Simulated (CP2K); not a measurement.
TlBiSe2 in CP2K: the effect of functional

Crystal: TlBiSe2.

```
CELL_PARAMETERS angstrom
7.97776 0.00000 0.00000
6.82842 4.12521 0.00000
6.82842 1.90249 3.66031
ATOMIC_POSITIONS crystal
Bi 0.00000 0.00000 0.00000
Tl 0.50000 0.50000 0.50000
Se 0.26120 0.26120 0.26120
Se 0.73880 0.73880 0.73880
```

The cell comes from a database or a generator and needn't be the stable form of this composition.

Alike in all runs:

| Item | Value |
| --- | --- |
| Program | CP2K 2026.2 |
| Task | atomic charges |
| Potentials or basis | POTENTIAL_UZH Bi GTH-PBE-q5, Tl GTH-PBE-q13, Se GTH-PBE-q6; TZVP-MOLOPT-PBE-GTH basis |
| Density cutoff | 9184 eV |
| k mesh | 7 × 7 × 7 |
| Occupations | fermi-dirac, width 0.05 eV |
| Spin | no spin polarisation |

| functional | gap on the mesh (eV) | pressure (GPa) | largest force (eV/Å) |
| --- | --- | --- | --- |
| PBE | 0.18 | 1.4 | 0.17 |
| LDA | ? | ? | ? |
| PBEsol | 0.10 | -0.4 | 0.26 |
| vdW-DF2 | 0.32 | 5.3 | 0.32 |
| AM05 | 0.14 | 0.0 | 0.19 |
| OLYP | 0.38 | 2.4 | 0.08 |
| TASK | 0.95 | 4.5 | 0.06 |

**Question.** What does the run with functional LDA give?

**Answer.** gap on the mesh 0.09 eV; pressure -1.0 GPa; largest force 0.35 eV/Å.

Caveats: spin-orbit coupling is left out, which as a rule narrows the gap of such compounds by several tenths of an eV; an odd mesh through Γ misses points on the zone boundary, where band edges often lie; the basis of atomic orbitals isn't converged, which shifts pressures, moduli and gaps; the potentials were made for another functional, which shifts forces and pressure (some runs).

Cost: 7 timed runs behind this (inputs of 4 atoms) needed 2.3 to 5.7 min of wall time each (median 2.6 min), on one thread of Arm Neoverse V2. Launch command: `OMP_NUM_THREADS=1 cp2k.psmp -i tlbise2_charges.inp -o tlbise2_charges.out`. The hosts were shared with other jobs.
